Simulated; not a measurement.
# YTiGe: the cost of one run

Program: an electronic-structure code. Level of theory: DFT PBEsol, scalar-relativistic, plane waves, PAW. These are calculated values, not measurements.

### 1 Starting point

Symmetry: I4/mmm, No. 139, tetragonal system. Conventional cell: a = 3.990 Å, b = 3.990 Å, c = 15.307 Å, α = 90.00°, β = 90.00°, γ = 90.00°. Y (site symmetry 4mm) has 5 Ge at 2.93 to 3.12 Å and 4 Ti at 3.33 Å in its first shell of neighbours. Around Ti (site symmetry mmm) lie 4 Ge at 2.73 Å and 4 Ti at 2.82 Å. Ge (site symmetry 4mm) has 4 Ti at 2.73 Å and 5 Y at 2.93 to 3.12 Å in its first shell of neighbours.

Coordinates:

```xyz
6
Lattice="-1.9952 1.9952 7.6537 1.9952 -1.9952 7.6537 1.9952 1.9952 -7.6537" Properties=species:S:1:pos:R:3 pbc="T T T"
Y     0.0000    0.0000    4.9899
Y     0.0000    0.0000   10.3175
Ti    0.0000    1.9952    0.0000
Ti    1.9952    0.0000    0.0000
Ge    0.0000    0.0000    1.8705
Ge    0.0000    0.0000   13.4369
```

This cell was relaxed beforehand with the same method: volume 20.31 Å³/atom, gap on the mesh none (metal).

### 2 The cell scaled to 1.06 of its volume

File input.yaml:

```yaml
crystal:
  lattice:
    - [-2.0355630931, 2.0355630931, 7.7940792661]
    - [2.0355630931, -2.0355630931, 7.7940792661]
    - [2.0355630931, 2.0355630931, -7.7940792661]
  atoms:
    - { symbol: "Y", position: [0.3270567678, 0.3270567678, 0.0] }
    - { symbol: "Y", position: [0.6729432322, 0.6729432322, 0.0] }
    - { symbol: Ti, position: [0.5, 0.0, 0.5] }
    - { symbol: Ti, position: [0.0, 0.5, 0.5] }
    - { symbol: Ge, position: [0.1214048339, 0.1214048339, 0.0] }
    - { symbol: Ge, position: [0.8785951661, 0.8785951661, 0.0] }
basis:
  ecutwfc: 420
kpoints:
  mp_grid: { grid: [12, 12, 12] }
hamiltonian:
  xc: pbesol
scf:
  occupations: { method: gaussian, width: 0.1 }
output:
  forces: true
  stress: true
  eigenvalues: true
relax:
  adjacent_minimum: "off"
  f_tol: 0.01
  max_steps: 30
  cell: { stress_tol: 0.1, fix: [volume] }
```

The run is started by

```bash
> dft run input.yaml --threads 1 --pin off --max-ram 2560MiB --backend cpu --events-out ev --progress --plain --runs-dir out
```

**Question.** How long does this run take on 1 thread of Arm Neoverse V1, shared host, and how much memory does it need?

About 4.2 min, with a peak of 0.9 GiB.
